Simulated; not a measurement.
Molecular dynamics on a 2×2×1 supercell (24 atoms) of LuOI (P4/nmm), relaxed with r2SCAN+rVV10. Forces come from PBEsol in a plane-wave code: constant energy and volume (NVE), velocities drawn at 1700 K, steps of 2 fs. Spin polarisation is off, nuclei are classical, and the run is far too short for thermal averages.

```yaml
crystal:
  lattice:
    - [7.6856930259, 0.0, 0.0]
    - [0.0, 7.6856930259, 0.0]
    - [0.0, 0.0, 9.1514677951]
  atoms:
    - { symbol: Lu, position: [0.0, 0.25, 0.3839094695] }
    - { symbol: Lu, position: [0.25, 0.0, 0.6160905305] }
    - { symbol: I, position: [0.25, 0.0, 0.1786699992] }
    - { symbol: I, position: [0.0, 0.25, 0.8213300008] }
    - { symbol: O, position: [0.0, 0.0, 0.5] }
    - { symbol: O, position: [0.25, 0.25, 0.5] }
    - { symbol: Lu, position: [0.0, 0.75, 0.3839094695] }
    - { symbol: Lu, position: [0.25, 0.5, 0.6160905305] }
    - { symbol: I, position: [0.25, 0.5, 0.1786699992] }
    - { symbol: I, position: [0.0, 0.75, 0.8213300008] }
    - { symbol: O, position: [0.0, 0.5, 0.5] }
    - { symbol: O, position: [0.25, 0.75, 0.5] }
    - { symbol: Lu, position: [0.5, 0.25, 0.3839094695] }
    - { symbol: Lu, position: [0.75, 0.0, 0.6160905305] }
    - { symbol: I, position: [0.75, 0.0, 0.1786699992] }
    - { symbol: I, position: [0.5, 0.25, 0.8213300008] }
    - { symbol: O, position: [0.5, 0.0, 0.5] }
    - { symbol: O, position: [0.75, 0.25, 0.5] }
    - { symbol: Lu, position: [0.5, 0.75, 0.3839094695] }
    - { symbol: Lu, position: [0.75, 0.5, 0.6160905305] }
    - { symbol: I, position: [0.75, 0.5, 0.1786699992] }
    - { symbol: I, position: [0.5, 0.75, 0.8213300008] }
    - { symbol: O, position: [0.5, 0.5, 0.5] }
    - { symbol: O, position: [0.75, 0.75, 0.5] }
kpoints:
  mp_grid: { grid: [2, 2, 2] }
hamiltonian:
  xc: pbesol
scf:
  occupations: { method: fermi_dirac, width: 0.146 }
md:
  ensemble: nve
  temperature: 1700
  timestep: 2.0
  n_steps: 20
  initial_velocities: maxwell_boltzmann
  seed: 6768
```

Run as `dft run input.yaml --threads 4 --pin off --max-ram 4608MiB --backend cpu --events-out ev --progress --plain --runs-dir out`. It ended after 7.6 min on 4 threads of Arm Neoverse N1, on a shared host, load about 0.8 per core; peak host memory 3.3 GiB.

```
step  t (fs)  T (K)  free energy F from step 0 (meV/atom)  kinetic energy (meV/atom)  largest force (eV/Å)
   0       0   1700                                   0.0                      210.6                  0.09
   1       2   1682                                   2.3                      208.3                  0.60
   2       4   1627                                   9.1                      201.5                  1.28
   3       6   1539                                  20.0                      190.7                  2.01
   4       8   1429                                  33.8                      177.0                  2.77
   5      10   1307                                  49.0                      161.9                  3.49
   6      12   1190                                  63.5                      147.5                  4.08
   7      14   1094                                  75.6                      135.5                  4.45
   8      16   1028                                  83.8                      127.4                  4.54
   9      18   1000                                  87.2                      123.9                  4.33
```

The temperature goes from 1700 K to 1000 K in 18 fs. The atoms start on their lattice sites with kinetic energy alone, so much of it first passes into potential energy. The conserved energy stays within 0.56 meV an atom. By the last step the atoms have moved 0.13 Å in the root mean square, the drift of the whole cell taken out, 0.26 Å at most. The job's limit cut the run after 9 of 20 steps.

Positions (Å) and forces (eV/Å) at step 9:
```
Lu  -0.024   1.878   3.557    -0.044   1.417  -0.758
Lu   1.940  -0.003   5.568    -1.055   0.288  -0.038
I    1.930  -0.049   1.603     0.125   0.288   0.012
I   -0.016   1.945   7.425    -0.060   0.003   0.191
O   -0.082   0.071   4.553     0.840  -0.714   0.536
O    1.868   1.999   4.447     1.010  -1.660   0.857
Lu  -0.004   5.764   3.524    -0.788  -0.491  -1.564
Lu   1.961   3.820   5.636    -1.636  -0.052  -0.124
I    1.969   3.901   1.701    -0.069  -0.375  -0.447
I   -0.016   5.810   7.459     0.081  -0.004  -0.001
O    0.001   3.828   4.592    -0.574  -0.247   0.201
O    1.841   5.777   4.317     0.823  -0.016   2.782
Lu   3.961   1.848   3.533    -1.941   0.287  -0.946
Lu   5.800  -0.054   5.652    -0.435  -0.228   0.431
I    5.876   0.059   1.638    -0.337   0.145   0.110
I    3.749   1.878   7.572    -0.007   0.166  -0.289
O    3.729  -0.207   4.489     1.314   3.764   1.684
O    5.602   1.931   4.767     1.180  -0.975  -0.749
Lu   3.753   5.796   3.545     1.171  -3.049  -2.456
Lu   5.694   3.823   5.621     0.625   0.928   0.306
I    5.802   3.917   1.632    -0.135  -0.245   0.268
I    3.794   5.870   7.572     0.047  -0.350  -0.489
O    3.697   3.716   4.581     2.081   1.546  -0.178
O    5.893   5.780   4.565    -2.213  -0.427   0.664
```
